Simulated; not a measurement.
input.yaml

```yaml
crystal:
  lattice:
    - [0.0, 3.0804418059, 3.0804418059]
    - [3.0804418059, 0.0, 3.0804418059]
    - [3.0804418059, 3.0804418059, 0.0]
  atoms:
    - { symbol: Sc, position: [0.5, 0.5, 0.5] }
    - { symbol: Bi, position: [0.0, 0.0, 0.0] }
basis:
  ecutwfc: 500
kpoints:
  mp_grid: { grid: [12, 12, 12] }
hamiltonian:
  xc: r2scan
scf:
  occupations: { method: gaussian, width: 0.1 }
output:
  forces: true
  stress: true
  eigenvalues: true
```

Launched with
```bash
dft run input.yaml --threads 1 --pin off --max-ram 1331MiB --backend cpu --events-out ev --progress --plain --runs-dir out
```

Computed with DFT r2SCAN, scalar-relativistic, plane waves, PAW.

Abridged output (iterations and final results):

```
SCF iter   1: F=—  HF=-14553.301584 eV  |F-HF|=—  |Δ(HF+E_count)|=         —  Δρ=1.36e-2  dr2=1.93e-1  dr2_τ=7.14e-3  ethr=1.77e-3  ⟨swp⟩=4.4  Hψ=5209  notcnv=0
SCF iter   2: F=—  HF=-14553.294032 eV  |F-HF|=—  |Δ(HF+E_count)|=   7.55e-3  Δρ=4.06e-3  dr2=2.14e-2  dr2_τ=1.37e-3  ethr=7.43e-4  ⟨swp⟩=2.1  Hψ=2176  notcnv=0
SCF iter   3: F=—  HF=-14553.292213 eV  |F-HF|=—  |Δ(HF+E_count)|=   1.82e-3  Δρ=1.69e-3  dr2=1.40e-3  dr2_τ=1.54e-4  ethr=8.22e-5  ⟨swp⟩=2.0  Hψ=1592  notcnv=0
SCF iter   4: F=—  HF=-14553.292912 eV  |F-HF|=—  |Δ(HF+E_count)|=   6.99e-4  Δρ=4.19e-4  dr2=1.99e-4  dr2_τ=3.79e-6  ethr=5.37e-6  ⟨swp⟩=2.3  Hψ=2388  notcnv=0
SCF iter   5: F=—  HF=-14553.292936 eV  |F-HF|=—  |Δ(HF+E_count)|=   2.36e-5  Δρ=5.41e-5  dr2=1.58e-6  dr2_τ=1.56e-7  ethr=7.66e-7  ⟨swp⟩=2.0  Hψ=1465  notcnv=0
SCF iter   6: F=—  HF=-14553.292929 eV  |F-HF|=—  |Δ(HF+E_count)|=   7.00e-6  Δρ=1.51e-5  dr2=9.62e-8  dr2_τ=7.56e-9  ethr=3.85e-10  ⟨swp⟩=7.3  Hψ=6239  notcnv=0
SCF iter   7: F=-14553.292929 eV  HF=-14553.292929 eV  |F-HF|=6.48e-9  |Δ(HF+E_count)|=   6.72e-8  Δρ=4.66e-6  dr2=2.34e-8  dr2_τ=3.78e-10  ethr=3.70e-10  ⟨swp⟩=3.1  Hψ=4519  notcnv=0
SCF 1 converged in 7 iterations: F = -14553.292929 eV  dr2 = 2.34e-8
SCF converged after 7 iterations
Free energy (F): -14553.292929 eV
Harris-Foulkes:  -14553.292929 eV  (|F-HF|=6.48e-9)
Internal energy: -14553.291311 eV  (E = F + TS)
E sigma→0 (E₀):  -14553.292120 eV
Entropy (-TS):   -0.001618 eV (-0.809 meV/atom)
Fermi energy:    10.018340 eV
--- Per-component energies (eV) ---
  E_band       = -292.749965
  E_kinetic    = 562.357217
  E_local      = -2376.509076  (includes V_loc(G=0)·N_el)
  E_nonlocal   = 639.852050
  E_hartree    = 788.370203
  E_xc         = -240.235843
  E_vxc        = -297.012422  (∫ρ·V_xc dr)
  E_paw        = -11653.629668  (= ΣΔE_a)
  E_vpaw       = -418.285758  (= ΣTr[D̂ρ^β])
  E_aug_tail   = -0.000240  (compensation charges beyond the density's cutoff)
  E_vtau       = 20.112138  (kinetic-family band-sum trace: ∫τ·v_τ [+ j·A + Jᵃ·Aᵃ] dr)
  E_ewald      = -2274.133009
  E_core_change = 0.637055  (= ΣΔE_core)
  E_smearing   = -0.001618  (= −TS)
--- Forces (eV/Å), atoms counted from 1 ---
  atom   1  Sc     0.00000000     0.00000000     0.00000000
  atom   2  Bi     0.00000000     0.00000000     0.00000000
--- Stress (GPa, compression-positive) ---
       -4.029281       0.000000       0.000000
        0.000000      -4.029281       0.000000
        0.000000       0.000000      -4.029281
  P = ⅓ Tr σ = -4.0293 GPa (-40.293 kbar)
--- Band table (eV; the first three rows and the last of 72) ---
  k-point 0: bands = ["-42.7981", "-20.4059", "-20.4059", "-20.4059", "-12.9067", "-12.9067", "-12.8546", "-12.8546", "-12.8546", "-1.9914", "10.7072", "10.7072", "10.7072", "10.8438", "10.8438", "10.8438", "10.8555"]
  k-point 1: bands = ["-42.7981", "-20.4075", "-20.4064", "-20.4064", "-12.9055", "-12.9055", "-12.8541", "-12.8536", "-12.8536", "-1.9306", "9.8070", "10.0915", "10.0915", "10.7752", "10.7752", "11.0676", "11.6386"]
  k-point 2: bands = ["-42.7979", "-20.4117", "-20.4078", "-20.4078", "-12.9021", "-12.9021", "-12.8528", "-12.8510", "-12.8510", "-1.7559", "8.5283", "9.4419", "9.4419", "10.8960", "10.8960", "11.1494", "12.4469"]
  k-point 71: bands = ["-42.7967", "-20.4187", "-20.4187", "-20.4177", "-12.9065", "-12.8886", "-12.8458", "-12.8458", "-12.8291", "-0.6723", "7.0058", "7.0058", "7.4989", "11.4685", "11.4685", "11.6179", "11.8429"]
```

The run converged.

Spin–orbit coupling is left out, which can shift energies with elements as heavy as these.

Time and hardware: the r2SCAN single point behind this (2 atoms in its input) took 13 s of wall time on one thread (processor not recorded). The program was a development build.
